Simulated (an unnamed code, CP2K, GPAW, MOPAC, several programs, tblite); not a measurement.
# Ga2HgTe4 (I-4) from semi-empirical methods to plane-wave DFT

A 7-atom cell of Ga2HgTe4 (I-4) from a materials database, relaxed with r2SCAN in the unnamed code, was computed with several methods. Space group I-4 (No. 82), tetragonal; conventional cell a = 6.207 Å, c = 11.888 Å, 32.72 Å³ an atom. Ga has 4 Te at 2.64 Å; Ga has 4 Te at 2.65 Å; Hg has 4 Te at 2.84 Å; Te has 2 Ga at 2.64–2.65 Å and 1 Hg at 2.84 Å. (Simulation; spin polarisation is off.)

```xyz
7
Lattice="-3.1037 3.1037 5.9442 3.1037 -3.1037 5.9442 3.1037 3.1037 -5.9442" Properties=species:S:1:pos:R:3 pbc="T T T"
Ga    0.0000    0.0000    5.9442
Ga    3.1037    0.0000    2.9721
Hg    0.0000    0.0000    0.0000
Te   -1.3981    1.5241    4.3048
Te    1.5241    1.3981    7.5836
Te    1.5796    1.7056    1.6394
Te    4.5018    1.5796   -1.6394
```

Gaps and times are for a single point on this cell; volume and bulk modulus come from each method's own relaxation or energy curve at fixed shape, which is too stiff where a cell has free coordinates or axes. Times are rough, from shared hosts (Arm Neoverse V2), and each method has its own mesh and cell size. A double dagger marks a value from a curve with shape and coordinates held. PM7 (MOPAC): levels, charges or heat of formation failed a check of plausibility, so no values are given. PM6 (MOPAC), PM7 (MOPAC), GFN1-xTB (tblite), GFN2-xTB (tblite) treat a cluster of cells at its zone centre, which samples few k points: where these miss a band edge, the gap comes out too large for that reason alone. Gaps from k meshes are read at a limited set of points (mesh, symmetry points, PBE's band edges), so each method's own least gap may be somewhat smaller. xTB and the PM methods were fitted mostly to molecules, and can miss a solid's gap by electronvolts. Minimal bases can be far off for gaps. GLLB-SC's gap includes the derivative discontinuity. d marks a direct gap, i an indirect one (no mark: not told apart), a dash a value that wasn't computed or didn't pass its checks.

```
                          method              kind  gap (eV)  own volume (Å³/atom)  bulk modulus (GPa)  atoms computed  processor time
                     PM7 (MOPAC)    semi-empirical         –                     –                   –              56
                     PM6 (MOPAC)    semi-empirical      4.60                     –                   –              56
               GFN1-xTB (tblite)     tight binding      2.19                32.58‡                 55‡              56
               GFN2-xTB (tblite)     tight binding      2.67                35.49‡                 37‡              56
light PBE (260 eV, its own mesh)  light plane-wave    0.73 d                     –                   –               7           5.1 s
                  PBE/SZV (CP2K)       small basis    1.06 d                     –                   –               7
                 PBE/DZVP (CP2K)       small basis    0.85 d                     –                   –               7
                             PBE         semilocal    0.76 d                 33.66                 38‡               7            49 s
                  GLLB-SC (GPAW)   model potential      1.31                     –                   –               7
                          r2SCAN         semilocal    1.11 d                 32.72                 45‡               7           120 s
```

Against r2SCAN (1.11 eV) the nearest gap at the points sampled is that of PBE/SZV (CP2K) (-0.05 eV) and the farthest that of PM6 (MOPAC) (+3.49 eV). r2SCAN is only a yardstick of convenience: semilocal gaps usually lie below measured ones, which GLLB-SC and hybrids aim to mend.

Volumes against r2SCAN's: PBE +2.9 %.

Spin-orbit coupling is left out; in compounds of Pb, Bi, Tl or Hg it can lower a gap by up to about 1 eV, split its edges or invert the bands.
